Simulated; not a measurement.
Crystal: EuO.

```xyz
2
Lattice="0.0000 2.5720 2.5720 2.5720 0.0000 2.5720 2.5720 2.5720 0.0000" Properties=species:S:1:pos:R:3 pbc="T T T"
Eu    0.0000    0.0000    0.0000
O     2.5720    2.5720    2.5720
```

| Item | Value |
| --- | --- |
| Program | unnamed code |
| Task | relaxation of cell and atoms |
| Functional | PBE |
| Dispersion | D3(BJ) |
| Potentials or basis | built-in PAW |
| Cutoff | 420 eV (not typed: the program's choice for these potentials) |
| k mesh | 9 × 9 × 9 |
| Occupations | fermi-dirac, width 0.05 eV |
| Spin | collinear spin, ferromagnetic start |
| Starting moments | [7.0, 0.0] μB |

At the start: volume 17.01 Å³/atom.

How do energy, volume and symmetry change on relaxing?

It ends after 8 steps and the volume is 15.74 Å³/atom (-7.5 %); space group Fm-3m (No. 225, to 0.05 Å); moment 6.94 μB per cell.

Step by step:
```
step  energy change (eV)  largest force (eV/Å)  volume (Å³)
   1              0.0000                0.0000        34.03
   2             -0.0151                0.0000        29.40
   3             -0.0608                0.0000        31.81
   4             -0.0621                0.0000        31.59
   5             -0.0622                0.0000        31.56
   6             -0.0574                0.0000        31.56
   7             -0.0577                0.0000        31.48
   8             -0.0573                0.0000        31.48
```

Final structure:
```xyz
2
Lattice="0.0000 2.5062 2.5062 2.5062 0.0000 2.5062 2.5062 2.5062 0.0000" Properties=species:S:1:pos:R:3 pbc="T T T"
Eu    0.0000    0.0000    0.0000
O     2.5062    2.5062    2.5062
```

Caveat: the plane-wave basis is chosen anew once the cell has moved, so the energies of steps on either side of that aren't comparable; the pressure holds a Pulay correction of +0.5 GPa for the finite cutoff; a cell with one magnetic atom can't hold antiferromagnetic order, which such compounds often take; without U or exact exchange the f levels are misplaced, which can close gaps and shift moments and volumes.

The PBE+D3(BJ) cell relaxation behind this (2 atoms in its input) took 18 s of wall time on 2 threads of Arm Neoverse N1, with a peak memory of 0.33 GiB. The command was `dft run input.yaml --threads 2 --pin off --max-ram 5632MiB --backend cpu --events-out ev --progress --plain --runs-dir out`. The host was shared, and the program was a development build.
